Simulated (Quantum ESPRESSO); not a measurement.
Crystal: EuS.

```
CELL_PARAMETERS angstrom
0.00000 2.97850 2.97850
2.97850 0.00000 2.97850
2.97850 2.97850 0.00000
ATOMIC_POSITIONS crystal
Eu 0.00000 0.00000 0.00000
S 0.50000 0.50000 0.50000
```

| Quantity | Value |
| --- | --- |
| Program | Quantum ESPRESSO 7.5 |
| Task | single point |
| Functional | PBE |
| Potentials or basis | SSSP 1.3 efficiency PBE |
| Cutoff | 748 eV |
| Density cutoff | 5987 eV |
| k mesh | 8 × 8 × 8 |
| Occupations | fermi-dirac, width 0.05 eV |
| Spin | collinear spin, ferromagnetic start |
| Starting moments | [7.0, 0.0] μB |

On this cell: pressure -3.1 GPa; largest force zero by symmetry; net moment 6.97 μB per cell; site moments Eu +6.72; S -0.06 μB; band gap on the k mesh none (metal or under the smearing width).

The same run follows on a disturbed copy (atoms moved at random, drawn with an rms of 0.05 Å):

```xyz
2
Lattice="0.0000 2.9785 2.9785 2.9785 0.0000 2.9785 2.9785 2.9785 0.0000" Properties=species:S:1:pos:R:3 pbc="T T T"
Eu    0.0132    0.0298    0.0211
S     2.9589    3.0215    2.9718
```

Q: What does the disturbed cell give?

A: The energy (extrapolated to zero smearing) moves by +1.5 meV/atom; pressure -3.0 GPa; largest force 0.132 eV/Å; net moment 6.97 μB per cell; site moments Eu +6.72; S -0.06 μB; band gap on the k mesh none (metal or under the smearing width).

Forces in eV/Å, atoms in the order of the input:
```
Eu  -0.096  0.039 -0.082
S    0.096 -0.039  0.082
```

Caveats: spin-orbit coupling is left out, which moves the levels of the heavy elements; a cell with one magnetic atom can't hold antiferromagnetic order, which such compounds often take; without U or exact exchange the f levels are misplaced, which can close gaps and shift moments and volumes.

Of two timed runs behind this (PBE single point; inputs of 2 atoms), the shorter took 2.2 min of wall time and the longer 12 min, on one thread of Arm Neoverse V2. Launch command: `OMP_NUM_THREADS=1 pw.x -in pw.in > pw.out`. The hosts were shared with other jobs, which can slow a run.
